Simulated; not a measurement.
**MnRh: energy and pressure over a range of volumes**

An exercise on one series of results from a longer session: the logs are not shown, and one member is left open.

Program: an electronic-structure code. Level of theory: DFT PBE, scalar-relativistic. These are calculated values, not measurements.

## The starting structure

The structure is cubic, space group Pm-3m (No. 221). The conventional cell has a = 3.027 Å, b = 3.027 Å, c = 3.027 Å, α = 90.00°, β = 90.00°, γ = 90.00°. Around Mn (site symmetry m-3m) lie 8 Rh at 2.62 Å. Rh (site symmetry m-3m) has 8 Mn at 2.62 Å as nearest neighbours.

As a file:

```xyz
2
Lattice="3.0275 0.0000 0.0000 0.0000 3.0275 0.0000 0.0000 0.0000 3.0275" Properties=species:S:1:pos:R:3 pbc="T T T"
Mn    0.0000    0.0000    0.0000
Rh    1.5137    1.5137    1.5137
```

Structure from a Materials Project entry, not relaxed further.

Atoms are numbered in the order of the input: Mn1, Rh2.

The first run:

input.yaml reads:

```yaml
crystal:
  lattice:
    - [2.9662125432, 0.0, 0.0]
    - [0.0, 2.9662125432, 0.0]
    - [0.0, 0.0, 2.9662125432]
  atoms:
    - { symbol: Mn, position: [0.0, 0.0, 0.0], spin: 4.0 }
    - { symbol: Rh, position: [0.5, 0.5, 0.5], spin: 1.0 }
magnetization:
  spin_polarized: true
kpoints:
  mp_grid: { grid: [11, 11, 11] }
scf:
  occupations: { method: fermi_dirac, width: 0.05 }
hamiltonian:
  xc: pbe
  pseudopotentials: { kind: all_electron, lapw: { basis_error: 0.001 } }
output:
  forces: true
  stress: true
  eigenvalues: true
```

Command:

```sh
dft run input.yaml --threads 1 --pin off --max-ram 3072MiB --backend cpu --events-out ev --progress --plain --runs-dir out
```

Among the steps run: Volume × 0.9405, LAPW; Volume × 0.9405, PAW; Volume × 0.9405, crystal datasets; Volume × 0.97, LAPW; Volume × 0.97, PAW; Volume × 1.03, LAPW; Volume × 1.03, PAW; Volume × 1.06, LAPW; Volume × 1.06, PAW; Volume × 1.06, crystal datasets.

One table of the session follows, with a row left open; its other results are not shown here.

It belongs to the step «The equation of state». 

| method | volume (Å³/atom) | moment Mn1 (μB) | moment Rh2 (μB) |
| --- | --- | --- | --- |
| LAPW | 13.049 | 3.40 | 0.59 |
| LAPW | 13.458 | 3.46 | 0.56 |
| LAPW | 13.875 | ? | ? |
| LAPW | 14.291 | 3.55 | 0.50 |
| LAPW | 14.707 | 3.61 | 0.47 |
| PAW | 13.049 | 3.33 | 0.58 |
| PAW | 13.458 | 3.39 | 0.56 |
| PAW | 13.875 | 3.44 | 0.53 |
| PAW | 14.291 | 3.49 | 0.50 |
| PAW | 14.707 | 3.54 | 0.47 |
| crystal datasets | 13.049 | 3.33 | 0.58 |
| crystal datasets | 13.875 | 3.44 | 0.53 |
| crystal datasets | 14.707 | 3.54 | 0.48 |

**Question.** Estimate the row for LAPW, 13.875.

**Answer.** moment Mn1 (μB): 3.51; moment Rh2 (μB): 0.53. In the column «moment Mn1 (μB)» it lies between PAW, 14.291 (3.49) and PAW, 14.707 (3.54).

To keep in mind: Other magnetic orders may lie lower; this is the state that the run reached. Warnings in the runs' records: gradients without spin orbit, crystal datasets made.

Run times: 13 timed runs behind this (inputs of 2 atoms) needed 4 to 34 s of wall time each (median 15 s), on one thread of AMD EPYC 9R45 (Zen 5). The hosts were shared, so the times are rough. The program was a development build.
